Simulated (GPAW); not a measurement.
Runs of GPAW 26.7.0 on Te. The structure is trigonal, space group R-3m (No. 166). Conventional cell: a = 4.612 Å, b = 4.612 Å, c = 5.073 Å, α = 90.00°, β = 90.00°, γ = 120.00°. Te (site symmetry -3m) has 6 Te at 3.15 Å as nearest neighbours. This isn't the form of Te at room conditions, which is trigonal, of chains.

```tsv
level	potentials or basis	eigensolver	gap on the mesh (eV)	pressure (GPa)	relaxed volume (Å³/atom)
revPBE	the program's PAW data sets (release 1.2.1) made for this functional, pw	-	none	-0.1	(b)
PBEsol	PAW data sets generated in the run's folder for this functional, pw	-	none	0.0	30.85
BLYP	PAW data sets generated in the run's folder for this functional, pw	davidson	none	0.0	35.64
RPBE	the program's PAW data sets (release 1.2.1) made for this functional, pw	-	none	0.0	(a)
LDA	the program's PAW data sets (release 1.2.1) made for this functional, pw	-	none	0.0	30.29
```

Alike in all rows: task relaxation of cell and atoms; no spin polarisation; cell relaxed; k mesh 9 × 9 × 9; cutoff (eV) 600; smearing fermi-dirac 0.05 eV.

**Question.** Estimate the missing entries.

**Answer.** (a) 33.54; (b) 33.32.

Caveats: the real-space grid changes only in steps as the cell moves.

A k mesh can miss the band edges, and the runs leave out spin-orbit coupling on Te.

A gap of «none» marks a metal or a gap under the smearing width.

Runs at the PBE level aren't shown here.

Wall-clock times: PBEsol cell relaxation, 28 s; LDA cell relaxation, 28 s; revPBE cell relaxation, 66 s; RPBE cell relaxation, 74 s; BLYP cell relaxation, 90 s. They ran on one thread of Arm Neoverse V1 or Arm Neoverse V2. The times give a sense of scale, and aren't a controlled comparison. The hosts were shared with other jobs.
